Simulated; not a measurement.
## LiH with Sr replacing Li: Gradients around a point defect

Defect: Sr replacing Li, cell charge +1, 54 atoms; a supercell of LiH (rock salt type, Fm-3m) built from an entry of the Crystallography Open Database (COD), with the ions relaxed around the defect (PBE).

```
CELL_PARAMETERS angstrom
0.00000 6.11025 6.11025
6.11025 0.00000 6.11025
6.11025 6.11025 0.00000
ATOMIC_POSITIONS crystal
Sr 0.00000 0.00000 0.00000
Li 0.00000 0.00000 0.35074
Li 0.00000 0.00000 0.64926
Li 0.00000 0.35074 0.00000
Li 0.99624 0.33459 0.33459
Li 0.00000 0.35074 0.64926
Li 0.00000 0.64926 0.00000
Li 0.00000 0.64926 0.35074
Li 0.00376 0.66541 0.66541
Li 0.35074 0.00000 0.00000
Li 0.33459 0.99624 0.33459
Li 0.35074 0.00000 0.64926
Li 0.33459 0.33459 0.99624
Li 0.33459 0.33459 0.33459
Li 0.33609 0.33609 0.66391
Li 0.35074 0.64926 0.00000
Li 0.33609 0.66391 0.33609
Li 0.33609 0.66391 0.66391
Li 0.64926 0.00000 0.00000
Li 0.64926 0.00000 0.35074
Li 0.66541 0.00376 0.66541
Li 0.64926 0.35074 0.00000
Li 0.66391 0.33609 0.33609
Li 0.66391 0.33609 0.66391
Li 0.66541 0.66541 0.00376
Li 0.66391 0.66391 0.33609
Li 0.66541 0.66541 0.66541
H 0.16454 0.16454 0.16454
H 0.16454 0.16454 0.50637
H 0.18638 0.18638 0.81362
H 0.16454 0.50637 0.16454
H 0.16741 0.50000 0.50000
H 0.16741 0.50000 0.83259
H 0.18638 0.81362 0.18638
H 0.16741 0.83259 0.50000
H 0.18638 0.81362 0.81362
H 0.50637 0.16454 0.16454
H 0.50000 0.16741 0.50000
H 0.50000 0.16741 0.83259
H 0.50000 0.50000 0.16741
H 0.50000 0.50000 0.50000
H 0.50000 0.50000 0.83259
H 0.50000 0.83259 0.16741
H 0.50000 0.83259 0.50000
H 0.49363 0.83546 0.83546
H 0.81362 0.18638 0.18638
H 0.83259 0.16741 0.50000
H 0.81362 0.18638 0.81362
H 0.83259 0.50000 0.16741
H 0.83259 0.50000 0.50000
H 0.83546 0.49363 0.83546
H 0.81362 0.81362 0.18638
H 0.83546 0.83546 0.49363
H 0.83546 0.83546 0.83546
```

Sites (sets of like atoms) are named by element and the number of their first atom in this list.

The defect sits at fractional position (0.0000, 0.0000, 0.0000).

The numbers come from a DFT calculation (PBE, plane waves and PAW, scalar-relativistic, 420 eV cutoff, Γ-centred 3×3×3 k-points, Fermi–Dirac smearing 0.01 eV, cell charge +1).

Conventions: |V_zz| ≥ |V_yy| ≥ |V_xx|, η = (V_xx − V_yy)/V_zz, C_Q = eQV_zz/h.

Moments used: Q(87Sr) = 305.0 mb; Q(2H) = 2.858 mb; Q(7Li) = -40.10 mb.

(1) List the sites by distance from the defect with their parameters.

## Answers

(1) The run is not spin-polarised.

```
site  atoms alike  distance (Å)  V_zz (10²¹ V/m²)     η  C_Q (MHz)
  Sr            1          0.00              0.00     –          0
 H30            6          2.28              0.33  0.00      0.023
 Li2           12          3.03             0.096  0.50     -0.093
 H28            8          3.48            -0.041  0.00     -0.003
Li15            6          4.11            -0.056  0.00      0.054
 H32           12          4.56             0.047  0.10      0.003
 Li5            8          4.99            <0.005     –         ≈0
 H41            1          6.11              0.00     –          0
```

In the pure host every site is cubic and has no gradient, so all of these come from the defect and its images; values under about 0.05 can also be noise of the relaxation.

The impurity has 6 H at 2.28 Å.

The defect repeats with the cell of 54 atoms, so it feels its images. H32, Li5 and H41 lie about as near to a second image as to the first, so V_zz and η there (zeros too) aren't those beside a lone defect. The relaxation keeps the site symmetry m-3m of the start, so the impurity can't leave its site; a start off the site could end lower. A uniform background compensates the cell's charge. Without spin–orbit coupling (the program notes it for Sr) the gradients can shift by some per cent, and by up to a factor of two, as the program warns. With these PAW files V_zz is typically within 2 to 3 % of all-electron values, but misses above 10 % occur on Li.

Time and hardware: the run behind this (54 atoms in its input) took 56 s on one thread of Arm Neoverse V2. The command was `dft run input.yaml --threads 1 --pin off --max-ram 2560MiB --backend cpu --events-out ev --progress --plain --runs-dir out`. The machine was shared with other jobs. The program was a development build.
